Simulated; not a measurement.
## Cu3Ge: equation of state with LDA

Cu3Ge:

```
Ge Cu
1.0
     2.72837    0.00000    0.00000
    -1.36419    2.36284    0.00000
     0.00000    0.00000    8.26948
Ge Cu
1 3
Direct
  0.00000 0.00000 0.00000
  0.66667 0.33333 0.25769
  0.66667 0.33333 0.74231
  0.00000 0.00000 0.50000
```

The cell comes from a database or a generator and needn't be the stable form of this composition.

```json
{
  "Program": "unnamed code",
  "Task": "equation of state",
  "Functional": "LDA",
  "Potentials or basis": "built-in PAW",
  "Cutoff": "420 eV",
  "Density cutoff": "1680 eV",
  "k mesh": "11 × 11 × 4",
  "Occupations": "fermi-dirac, width 0.05 eV",
  "Spin": "no spin polarisation"
}
```

| Property | Result |
| --- | --- |
| Equilibrium volume | 12.28 Å³/atom (rough: see the caveat) |
| Bulk modulus at fixed shape and positions | 150 GPa (rough) |

Energy against volume, from the lowest point:
```tsv
volume (Å³/atom)	energy (meV/atom)
12.528	0.00
12.795	7.08
13.061	18.39
13.328	33.42
13.594	51.72
13.861	72.89
14.127	96.57
```

All runs of the series together: 18 s on 2 threads of Intel(R) Xeon(R) 6975P-C (Granite Rapids), on a shared host.

Caveat: the minimum lies near or beyond the end of the volumes run; the cell was scaled at fixed shape and fractional positions, which overstates the stiffness of a crystal with free parameters, most of all of layers and chains.
